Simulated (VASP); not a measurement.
Crystal: YNi2P2.

```
CELL_PARAMETERS angstrom
-1.92950 1.92950 4.66600
1.92950 -1.92950 4.66600
1.92950 1.92950 -4.66600
ATOMIC_POSITIONS crystal
Y 0.00000 0.00000 0.00000
Ni 0.25000 0.75000 0.50000
Ni 0.75000 0.25000 0.50000
P 0.62500 0.62500 0.00000
P 0.37500 0.37500 0.00000
```

```yaml
Program: VASP 6.6.1
Task: relaxation of cell and atoms
Functional: PBE
Dispersion: D2
Potentials_or_basis: VASP PAW PBE potentials, release 64 (Y_sv, Ni, P)
Cutoff: 600 eV
k_mesh: 7 × 7 × 7
Occupations: fermi-dirac, width 0.05 eV
Spin: collinear spin, ferromagnetic start
Starting_moments: "[0.0, 1.0, 1.0, 0.0, 0.0] μB"
```

At the start: pressure 1.0 GPa; volume 13.90 Å³/atom.

Question: How do energy, volume and symmetry change on relaxing?

Answer: Over 12 steps the energy falls by 2.5 meV/atom and the volume is 13.92 Å³/atom (+0.1 %); space group I4/mmm (No. 139, to 0.05 Å); moment 0.00 μB per cell.

The path:
```csv
step,energy change (eV),largest force (eV/Å),pressure (GPa),volume (Å³)
1,0.0000,0.3403,0.99,69.49
2,-0.0075,0.0026,-1.34,70.35
3,-0.0080,0.0684,-0.87,70.18
4,-0.0120,0.0086,-0.10,69.70
5,-0.0122,0.0253,0.04,69.59
6,-0.0122,0.0294,0.01,69.57
7,-0.0122,0.0380,-0.01,69.51
8,-0.0122,0.0356,0.20,69.53
9,-0.0122,0.0317,0.19,69.55
10,-0.0123,0.0236,-0.06,69.64
11,-0.0123,0.0254,-0.06,69.62
12,-0.0123,0.0017,-0.01,69.58
```

Final structure:
```yaml
crystal:
  lattice:
    - [-1.91893, 1.91893, 4.72425]
    - [1.91893, -1.91893, 4.72425]
    - [1.91893, 1.91893, -4.72425]
  atoms:
    - { symbol: Y, position: [0.00000, 0.00000, 0.00000] }
    - { symbol: Ni, position: [0.25000, 0.75000, 0.50000] }
    - { symbol: Ni, position: [0.75000, 0.25000, 0.50000] }
    - { symbol: P, position: [0.62262, 0.62262, 0.00000] }
    - { symbol: P, position: [0.37738, 0.37738, 0.00000] }
```

Caveat: atom-pairwise D2, TS and ULG terms overbind metals; pairwise dispersion overbinds metals, which lowers pressure and volume.

The PBE+D2 cell relaxation behind this (5 atoms in its input) needed 24 min of wall time on one MPI rank of Intel Xeon Platinum 8488C (Sapphire Rapids). Command: `mpirun -np 1 vasp_std > vasp.out`. The host was shared with other jobs, which can slow a run.
